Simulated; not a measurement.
## YHSe: what symmetry allows forces and stress to be

```yaml
crystal:
  lattice:
    - [3.74464, 0.00000, 0.00000]
    - [-1.87232, 3.24295, 0.00000]
    - [0.00000, 0.00000, 3.93485]
  atoms:
    - { symbol: Y, position: [0.00000, 0.00000, 0.92170] }
    - { symbol: H, position: [0.33333, 0.66667, 0.07809] }
    - { symbol: Se, position: [0.66667, 0.33333, 0.50022] }
```

Theory: DFT PBE, scalar-relativistic, plane waves, PAW.

Settings: cutoff 420 eV, Γ-centred mesh 9×9×8 on the computed 3-atom cell, Gaussian smearing of 0.02 eV; no spin polarisation.

This distorted cell has space group P3m1, with 6 operations.

**Question.** Without a calculation: in which directions can each atom feel a force?

**Answer.** A force must be left unchanged by every operation that keeps its atom in place, so it lies in the space that those operations leave fixed. Atoms that the group maps onto each other feel forces of one size.
| atom | site symmetry | operations at the site | equivalent to atom | allowed force (Cartesian) |
| --- | --- | --- | --- | --- |
| Y1 | 3m. | 6 | 1 | along (0.00, 0.00, 1.00) |
| H2 | 3m. | 6 | 2 | along (0.00, 0.00, 1.00) |
| Se3 | 3m. | 6 | 3 | along (0.00, 0.00, 1.00) |

That leaves 3 independent force components of 9, tied by 1 condition that the forces sum to zero, so 2 remain. A relaxation in this cell that keeps the symmetry moves the atoms in these directions alone.

**Question.** And the stress tensor?

**Answer.** It must be invariant under the point group, which leaves 2 independent components: yz, xz, xy vanish; xx = yy.

**Question.** Do the computed values obey this?

**Answer.** Yes. Forces (eV/Å):
```
Y1   0.000  0.000  2.564
H2   0.000  0.000 -0.872
Se3  0.000  0.000 -1.692
```

Stress (GPa, compression positive, xx yy zz yz xz xy): 8.97 8.97 6.40 0.00 0.00 0.00. The program imposes the same operations on density, forces and stress, so this confirms the analysis and is no independent test of the calculation.

The PBE single point behind this (3 atoms in its input) needed 8.4 s on one thread (processor not recorded). The program was a development build.
